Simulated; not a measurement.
**HfIr3 at 3 GPa (stress–strain coefficients): relaxed-ion elastic tensor**

All numbers below come from DFT PBEsol, scalar-relativistic, plane waves, PAW. Settings: 420 eV plane-wave cutoff, Γ-centred 12×12×12 mesh, Fermi-Dirac smearing of 0.15 eV. No spin polarisation.

The cell, relaxed at 3 GPa:
```yaml
crystal:
  lattice:
    - [3.91269, 0.00000, 0.00000]
    - [0.00000, 3.91269, 0.00000]
    - [0.00000, 0.00000, 3.91269]
  atoms:
    - { symbol: Hf, position: [0.00000, 0.00000, 0.00000] }
    - { symbol: Ir, position: [0.00000, 0.50000, 0.50000] }
    - { symbol: Ir, position: [0.50000, 0.00000, 0.50000] }
    - { symbol: Ir, position: [0.50000, 0.50000, 0.00000] }
```

In a metal, frequencies and elastic constants depend on the k mesh and the smearing, soft modes and shear constants most. Spin–orbit coupling is left out, which can shift energies with elements as heavy as these.

Problem. Give the relaxed-ion elastic constants (GPa, Voigt order xx yy zz yz xz xy, on the axes of the cell above).

Solution.
C11 = 472.2, C12 = 241.2, C13 = 241.2, C22 = 472.2, C23 = 241.2, C33 = 472.2, C44 = 233.3, C55 = 233.3, C66 = 233.3 GPa; the others vanish.

Problem. Is the crystal stable against homogeneous strain?

Solution. Yes: the least eigenvalue of the tensor is 231.1 GPa.

Problem. And the moduli of a polycrystal (Hill averages)?

Solution. B = 318 GPa, G = 176 GPa, E = 446 GPa, ν = 0.27.